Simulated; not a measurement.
## Trial inputs on SrMn2As2

The reference input for the program (plane-wave DFT with PAW):

```yaml
crystal:
  lattice:
    - [4.0763099881, 0.0, 0.0]
    - [-2.0381549941, 3.5301880034, 0.0]
    - [0.0, 0.0, 7.351467]
  atoms:
    - { symbol: Sr, position: [0.0, 0.0, 0.0] }
    - { symbol: Mn, position: [0.66666667, 0.33333333, 0.387683], spin: 4.0 }
    - { symbol: Mn, position: [0.33333333, 0.66666667, 0.612317], spin: 4.0 }
    - { symbol: As, position: [0.66666667, 0.33333333, 0.717957] }
    - { symbol: As, position: [0.33333333, 0.66666667, 0.282043] }
basis:
  ecutwfc: 420
kpoints:
  mp_grid: { grid: [6, 6, 2] }
hamiltonian:
  xc: pbe
scf:
  occupations: { method: gaussian, width: 0.1 }
  lower_state_search: "off"
output:
  forces: true
  stress: true
  eigenvalues: true
  populations: true
magnetization:
  spin_polarized: true
```

Command:

```bash
dft run input.yaml --threads 1 --pin off --max-ram 1331MiB --backend cpu --events-out ev --progress --plain --runs-dir out
```

The run converges in 13 SCF iterations on 14 irreducible k-points: pressure -1.00 GPa, largest force 0.174 eV/Å, no gap, cell moment 5.62 μB.

These settings were drawn at random to show what each does; none of the numbers is a converged property of the crystal. Each trial's input is given as a difference from the reference's; energies are extrapolated to zero smearing where there is one, and pressure is positive in compression.

Trial 1:

```diff
 basis:
-  ecutwfc: 420
+  ecutwfc: "0.4 keV"
 hamiltonian:
-  xc: pbe
+  xc: rpbe
 scf:
+  max_iter: 75
```

The program refuses the input:

```text
Error: YAML parse error: error: line 13 column 12: unknown unit factor `keV`
```

Next try, with these keys changed back:

```diff
 basis:
-  ecutwfc: "0.4 keV"
+  ecutwfc: 420
```

The run converges in 15 SCF iterations on 14 irreducible k-points: pressure 1.82 GPa, largest force 0.020 eV/Å, no gap, cell moment 5.75 μB. Forces of RPBE on these PAW sets can be off by 10 %.

Trial 2:

```diff
 crystal:
   atoms:
-    - { symbol: Mn, position: [0.66666667, 0.33333333, 0.387683], spin: 4.0 }
-    - { symbol: Mn, position: [0.33333333, 0.66666667, 0.612317], spin: 4.0 }
+    - { symbol: Mn, position: [0.6666666667, 0.3333333333, 0.387683] }
+    - { symbol: Mn, position: [0.3333333333, 0.6666666667, 0.612317] }
 kpoints:
-  mp_grid: { grid: [6, 6, 2] }
+  mp_grid: { grid: [3, 3, 1] }
 hamiltonian:
-  xc: pbe
+  xc: lda
+  hubbard: { sites: [{ species: Mn, l: d, u_eff: 1.3 }] }
 scf:
-  occupations: { method: gaussian, width: 0.1 }
-  lower_state_search: "off"
+  occupations: { method: tetrahedron_uncorrected }
+  convergence: { dr2_threshold: "1e-7 eV" }
 output:
-  populations: true
+accuracy: high
-magnetization:
-  spin_polarized: true
```

The run converges in 12 SCF iterations on 3 irreducible k-points: pressure -13.49 GPa, largest force 1.830 eV/Å, no gap. It warns that the printed bands weren't solved further after the SCF; that the SCF threshold is loose for the stress. Under a U the state reached may not be the lowest.

Trial 3:

```diff
 kpoints:
-  mp_grid: { grid: [6, 6, 2] }
+  mp_grid: { grid: [3, 3, 1] }
 scf:
+  n_extra_bands: 0
+  max_iter: 82
```

The program refuses the input:

```text
Error: inconsistent input (scf.n_extra_bands): n_bands = 35 cannot host the net starting moment |Σ_I m_I| = 8.0000 μB: with N_el = 70 the majority spin channel must hold (N_el + |M|)/2 = 39.0000 electrons at no more than one per band — at least 39 bands (35 bands cap the reachable moment at 2·n_bands − N_el = 0.0000 μB) …
```

Next try, with these keys changed back:

```diff
 scf:
-  n_extra_bands: 0
```

The run converges in 17 SCF iterations on 3 irreducible k-points: energy 21.9 meV per atom below the reference, pressure 0.73 GPa, largest force 0.057 eV/Å, no gap, cell moment 6.32 μB.

Trial 4:

```diff
 basis:
-  ecutwfc: 420
+  ecutwfc: 250
```

The run converges in 14 SCF iterations on 14 irreducible k-points: energy 820 meV per atom above the reference, pressure -0.86 GPa (unreliable at so low a cutoff), largest force 0.173 eV/Å (unreliable too), no gap, cell moment 5.75 μB. It warns that the cutoff lies under the recommended one, 420 eV for these potentials.